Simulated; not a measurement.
The system is BaLiF3.

```xyz
5
Lattice="3.9886 0.0000 0.0000 0.0000 3.9886 0.0000 0.0000 0.0000 3.9886" Properties=species:S:1:pos:R:3 pbc="T T T"
Ba    0.0000    0.0000    0.0000
F     1.9943    0.0000    1.9943
F     1.9943    1.9943    0.0000
F     0.0000    1.9943    1.9943
Li    1.9943    1.9943    1.9943
```

The cell comes from a database or a generator and needn't be the stable form of this composition.

Base run:

```yaml
Program: an electronic-structure code
Functional: LDA
Potentials_or_basis: built-in PAW
Cutoff: 420 eV
Density_cutoff: 1680 eV
k_mesh: 7 × 7 × 7
Occupations: fermi-dirac, width 0.05 eV
Spin: no spin polarisation
```

Its results: band gap on the k mesh 6.57 eV, direct; pressure -6.0 GPa.

Task: The run is repeated on the same cell with these changes: functional from LDA to PBEsol. What comes out?

Result: Band gap on the k mesh 6.59 eV, direct; pressure -1.7 GPa.

PBEsol binds less tightly than LDA, so the same cell stands under more pressure.

Caveats: spin-orbit coupling is left out, which moves the levels of the heavy elements; the PAW data sets come from PBE, with cores solved anew for the run's functional, which leaves a small shift of forces and pressure.

Not every run made on this cell is shown here.

Wall times with 5 atoms in the input: PBEsol band structure, 2.1 s on 2 threads of Intel Xeon 6975P-C (Granite Rapids); LDA band structure, 11 s on 2 threads of Intel Xeon at 2.5 GHz (Skylake/Cascade Lake). This isn't a like-for-like benchmark. The hosts were shared, and the program was a development build.
